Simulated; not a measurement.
# Understanding Ce2O2S-type Gd₂SO₂ from first principles

**The experiment.** The Crystallography Open Database holds a measured cell of trigonal Gd2SO2 (space group P-3m1) at 293 K (2022, doi:10.1021/acs.chemmater.1c04105): a, c = 3.853, 6.666 Å, 17.15 Å³/atom.

Method: PBE, scalar-relativistic; collinear spin; PAW, 420 eV, 8×4×4 k-mesh, Gaussian smearing of 0.05 eV; PAW files: the program's generated set soft_2.

The start was a prototype's sites filled with these elements; the Crystallography Open Database holds the compound in this structure.

The relaxed structure (symmetry read at 0.01 Å). The structure is trigonal, space group P-3m1 (No. 164). The conventional cell has a = 3.866 Å, b = 3.866 Å, c = 6.690 Å, α = 90.00°, β = 90.00°, γ = 120.00°. Gd (site symmetry 3m) is surrounded by 4 O at 2.31 to 2.33 Å. O (site symmetry 3m) has 4 Gd at 2.31 to 2.33 Å as nearest neighbours. S (site symmetry -3m) has 6 Gd at 2.92 Å and 6 O at 3.34 Å as nearest neighbours. (Neighbours are counted to 15 % beyond the shortest distance.)

Problem. Should it be a metal or an insulator?

Solution. Formal charges Gd³⁺, O²⁻, S²⁻ leave Gd³⁺ with an open 4f⁷ shell. A part-filled shell gives a gap only if something splits it: here on each such atom exchange fills one spin channel and leaves the other empty, so the half-filled shell acts almost as a closed one, and the gap is 2.38 eV.

Problem. What kind of gap is it?

Solution. It is indirect: 2.38 eV, against 2.46 eV for the smallest direct gap. Within 0.6 eV of the edges the projected states are 64 % S 3p at the top of the valence band and 96 % Gd 4f at the bottom of the conduction band. Without a U the empty f levels lie too low, so this edge is partly the functional's doing; with a U it could pass to the Gd d band and the gap widen.

Problem. What moment should the f shell carry?

Solution. Hund's first rule gives Gd³⁺ with 7 f electrons 7 unpaired spins, a spin moment of 7 μB; the run has 6.79 μB on Gd (atomic spheres) and 7.13 f electrons on orthogonalised orbitals. The moment is close to the ion's, so in this run the shell is localised and nearly fully polarised.

Problem. How stiff is it, in energy terms?

Solution. B0·V0 = 110.8 GPa × 17.32 Å³ = 11.98 eV/atom sets the scale: near the minimum ΔE ≈ ½ B0 V0 x², with x = V/V0 − 1, and a pressure of 1.1 GPa squeezes the volume by about 1 %. At the ends of the curve: x = −5.5 % predicts 18.1 meV/atom and the run gives 20.1; x = +10.0 % predicts 60.0 meV/atom and the run gives 50.4. The curve is steeper than the parabola on the compressed side and flatter on the expanded side: the bulk modulus rises with pressure.

All results together:

| Item | Value |
| --- | --- |
| Volume | 17.32 Å³/atom |
| Band gap | 2.38 eV |
| Smallest direct gap | 2.46 eV (over both spins) |
| Magnetic state | antiferromagnetic |
| Site spin moments | Gd 6.79, -6.79 μB |
| Spin moment of the cell | 0.00 μB |
| f electrons (orthogonalised atomic orbitals) | Gd 7.13 |
| Formation energy from the elements (0 K, uncorrected) | -3.14 eV/atom |
| Bulk modulus (Birch–Murnaghan) | 111 GPa |
| Pressure derivative B0′ | 4.5 |

**Comparison.** The computed cell (3.866, 6.690 Å, 17.32 Å³/atom) differs from the database's by +1.0 % in volume, about +0.3 % in length. PBE usually overestimates volumes by a few per cent.

Semilocal functionals without a U place occupied f levels too high and empty ones too low, so gaps that touch them come out too small. Spin–orbit coupling, which matters for such heavy elements, is left out. The run wasn't fully tested for a lower electronic state. Site moments are of spin, integrated over atomic spheres.

Run times: 8 of the runs behind this (inputs of 10 atoms) took 85 s to 2.5 min of wall time each (median 2 min), on 4 threads of Arm Neoverse V1. Launch command: `dft run input.yaml --threads 4 --pin off --max-ram 8192MiB --backend cpu --events-out ev --progress --plain --runs-dir out`. The hosts were shared, and the program was a development build.
